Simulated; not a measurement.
## Sc2In and its elements: a formation energy from the elements

Program: an electronic-structure code through its Python package.

`formation_sc2in.py`
```python
from collections import Counter
import warnings

import dft as az
import numpy as np

XC = "pbesol"
CUTOFF = 500
KSPACING = 0.39
SMEARING = "gaussian"
SMEARING_WIDTH = 0.05

PHASES = {
    "Sc2In": (
        [(5.043044, 0.0, 0.0), (-2.521522, 4.367404, 0.0), (0.0, 0.0, 6.302265)],
        [
            ("Sc", (0.0, 0.0, 0.0)),
            ("Sc", (0.0, 0.0, 0.5)),
            ("Sc", (1 / 3, 2 / 3, 0.75)),
            ("Sc", (2 / 3, 1 / 3, 0.25)),
            ("In", (1 / 3, 2 / 3, 0.25)),
            ("In", (2 / 3, 1 / 3, 0.75)),
        ],
    ),
    "Sc": (
        [(3.309, 0.0, 0.0), (-1.6545, 2.865678, 0.0), (0.0, 0.0, 5.2733)],
        [
            ("Sc", (1 / 3, 2 / 3, 0.25)),
            ("Sc", (2 / 3, 1 / 3, 0.75)),
        ],
    ),
    "In": (
        [(-1.62547, 1.62547, 2.4737), (1.62547, -1.62547, 2.4737), (1.62547, 1.62547, -2.4737)],
        [
            ("In", (0.0, 0.0, 0.0)),
        ],
    ),
}


def build(vectors, sites):
    crystal = az.Crystal(lattice=az.Lattice.of(vectors))
    for symbol, position in sites:
        crystal = crystal.atom(symbol, position)
    return crystal


def run_phase(name, crystal):
    calc = crystal.calculation()
    calc = calc.functional(XC).accuracy("medium")
    calc = calc.scf(lower_state_search="standard")
    calc = calc.basis(CUTOFF)
    calc = calc.kpoints(spacing=KSPACING).occupations(SMEARING, width=SMEARING_WIDTH)
    calc = calc.stress()
    calc = calc.relax(force_tolerance=0.02, cell=True)
    return calc.run()


def counts(outcome):
    return Counter(site.symbol for site in outcome.lattice.sites)

def formation_energy(outcome, mu):
    n = counts(outcome)
    return (outcome.report["energy_sigma0_ev"] - sum(k * mu[element] for element, k in n.items())) / sum(n.values())


def volume_per_atom(outcome):
    return abs(np.linalg.det(outcome.lattice.cell_ang)) / len(outcome.lattice.sites)

warnings.simplefilter("ignore", az.DeckWarning)

phases = {name: build(*cell) for name, cell in PHASES.items()}

done = {name: run_phase(name, crystal) for name, crystal in phases.items()}

references = {"Sc": "Sc", "In": "In"}
mu = {element: done[name].report["energy_sigma0_ev"] / len(done[name].lattice.sites) for element, name in references.items()}

target = done["Sc2In"]
heat = formation_energy(target, mu)
n = counts(target)
print("cell content:", dict(n), " volume", round(volume_per_atom(target), 3), "A^3/atom")
print("formation energy", round(heat, 4), "eV/atom,", round(heat * sum(n.values()), 4), "eV per cell")
print("bound against the elements" if heat < 0 else "unbound against the elements")
```

Running `python formation_sc2in.py` prints:
```text
--- The result so far, ahead of a search for a lower minimum behind the relaxation; the run's own can be another ---
--- Relaxed structure (4 steps of the walk, 4 accepted, 1 SCFs on fresh bases) ---
  F+E_penalty+E_count = -19498.86888811 eV   max|allowed force component| = 5.474e-17 eV/Å   (the final SCF, on the basis selected at the relaxed cell)
to start a new deck from the relaxed geometry:
  # the rows under cell: are crystal.lattice (Å); those under atoms: are crystal.atoms (fractional)
  # these rows hold no starting moments: give each atom its spin and spin_axis again (relax.cell in the manual, under Limitations, says where they stand)
  # drop crystal.checkpoint, crystal.saddle_side [...]
  # these rows already include their effect, but for a slab's crystal.periodic that crystal.checkpoint laid: type that, and under magnetization.per_species the moments by species that it laid
  # where hamiltonian.xc.exx.coeff was left to the run, type the fraction that it took
  # where crystal.lattice changes, lay crystal.conventional_axes and each constraint's lattice_plane and lattice_line anew on its vectors; on these sites an outside_sphere can name other atoms (type this run's as sites)
  # the words of relax.cell.fix then name these vectors, unless crystal.conventional_axes gives the axes of a cell which the run reduced
  # or, where this run's checkpoint.write kept a state, name that directory under crystal.checkpoint in the place of these rows (where a search for an adjacent minimum keeps one, it gives that one: for these rows its steps/00-relax/state), with the other keys dropped all the same: its cell and atoms come with the starting moments that the new deck's spin treatment reads
  # drop the old deck's checkpoint.read (its saved state can only seed a run with the same cell) and give checkpoint.write a new directory
  cell:  # Å, volume = 134.0176 Å³
    - [4.9828548621165, 0.0, 0.0]
    - [-2.49142743105825, 4.315278893963695, 0.0]
    - [0.0, 0.0, 6.2326796979977495]
  atoms:
    - { symbol: Sc, position: [1.4848891497474613e-35, 5.88042689444238e-35, 0.0] }
    - { symbol: Sc, position: [-1.4571186423090886e-35, -3.5886896707192166e-38, 0.49999999999999994] }
    - { symbol: Sc, position: [0.33333333333333326, 0.6666666666666665, 0.7499999999999999] }
    - { symbol: Sc, position: [0.6666666666666665, 0.33333333333333326, 0.24999999999999997] }
    - { symbol: In, position: [0.33333333333333326, 0.6666666666666665, 0.24999999999999997] }
    - { symbol: In, position: [0.6666666666666665, 0.33333333333333326, 0.7499999999999999] }
--- The result so far, ahead of a search for a lower minimum behind the relaxation; the run's own can be another ---
--- Relaxed structure (4 steps of the walk, 4 accepted, 1 SCFs on fresh bases) ---
  F+E_penalty+E_count = -4222.76415892 eV   max|allowed force component| = 2.313e-17 eV/Å   (the final SCF, on the basis selected at the relaxed cell)
to start a new deck from the relaxed geometry:
  # the rows under cell: are crystal.lattice (Å); those under atoms: are crystal.atoms (fractional)
  # these rows hold no starting moments: give each atom its spin and spin_axis again (relax.cell in the manual, under Limitations, says where they stand)
  # drop crystal.checkpoint, crystal.saddle_side [...]
  # these rows already include their effect, but for a slab's crystal.periodic that crystal.checkpoint laid: type that, and under magnetization.per_species the moments by species that it laid
  # where hamiltonian.xc.exx.coeff was left to the run, type the fraction that it took
  # where crystal.lattice changes, lay crystal.conventional_axes and each constraint's lattice_plane and lattice_line anew on its vectors; on these sites an outside_sphere can name other atoms (type this run's as sites)
  # the words of relax.cell.fix then name these vectors, unless crystal.conventional_axes gives the axes of a cell which the run reduced
  # or, where this run's checkpoint.write kept a state, name that directory under crystal.checkpoint in the place of these rows (where a search for an adjacent minimum keeps one, it gives that one: for these rows its steps/00-relax/state), with the other keys dropped all the same: its cell and atoms come with the starting moments that the new deck's spin treatment reads
  # drop the old deck's checkpoint.read (its saved state can only seed a run with the same cell) and give checkpoint.write a new directory
  cell:  # Å, volume = 47.1935 Å³
    - [3.285410103881148, 2.5947347125976216e-34, 3.0453330426997635e-18]
    - [-1.642705051940574, 2.8452486118111455, -1.5226665213498815e-18]
    - [4.8531142052980485e-18, 2.756686754480304e-34, 5.0486155559106285]
  atoms:
    - { symbol: Sc, position: [0.3333333333333333, 0.6666666666666666, 0.25000000000000006] }
    - { symbol: Sc, position: [0.6666666666666666, 0.3333333333333333, 0.7500000000000002] }
--- The result so far, ahead of a search for a lower minimum behind the relaxation; the run's own can be another ---
--- Relaxed structure (4 steps of the walk, 4 accepted, 1 SCFs on fresh bases) ---
  F+E_penalty+E_count = -5525.42721935 eV   max|allowed force component| = 0.000e0 eV/Å   (the final SCF, on the basis selected at the relaxed cell)
to start a new deck from the relaxed geometry:
  # the rows under cell: are crystal.lattice (Å); those under atoms: are crystal.atoms (fractional)
  # these rows hold no starting moments: give each atom its spin and spin_axis again (relax.cell in the manual, under Limitations, says where they stand)
  # drop crystal.checkpoint, crystal.saddle_side [...]
  # these rows already include their effect, but for a slab's crystal.periodic that crystal.checkpoint laid: type that, and under magnetization.per_species the moments by species that it laid
  # where hamiltonian.xc.exx.coeff was left to the run, type the fraction that it took
  # where crystal.lattice changes, lay crystal.conventional_axes and each constraint's lattice_plane and lattice_line anew on its vectors; on these sites an outside_sphere can name other atoms (type this run's as sites)
  # the words of relax.cell.fix then name these vectors, unless crystal.conventional_axes gives the axes of a cell which the run reduced
  # or, where this run's checkpoint.write kept a state, name that directory under crystal.checkpoint in the place of these rows (where a search for an adjacent minimum keeps one, it gives that one: for these rows its steps/00-relax/state), with the other keys dropped all the same: its cell and atoms come with the starting moments that the new deck's spin treatment reads
  # drop the old deck's checkpoint.read (its saved state can only seed a run with the same cell) and give checkpoint.write a new directory
  cell:  # Å, volume = 25.4792 Å³
    - [-1.5625410489517597, 1.5625410489517597, 2.6089323326341236]
    - [1.5625410489517597, -1.5625410489517597, 2.6089323326341236]
    - [1.5625410489517597, 1.5625410489517597, -2.6089323326341236]
  atoms:
    - { symbol: In, position: [0.0, 0.0, 0.0] }
cell content: {<Element.SC: 'Sc'>: 4, <Element.IN: 'In'>: 2}  volume 22.336 A^3/atom
formation energy -0.4136 eV/atom, -2.4817 eV per cell
bound against the elements
```

Reading the output:
- The settings weren't tested for convergence.
- The cells come from databases of deposited and of computed structures, and not all need be stable phases.
- The compound is the structure given, not necessarily its lowest; energies are at zero temperature, with no correction for gases. A semilocal functional's error on such energies is often 0.05 to 0.1 eV an atom, and 0.1 to 0.3 eV against gases such as O2 or F2.
- The script silences the warnings on its input, which a real study should read.
- Timing: 32 s on 1 thread of Arm Neoverse V2, on a shared host, peak memory 0.51 GiB.

(Lines on the test bed's own set-up are left out of the output.)
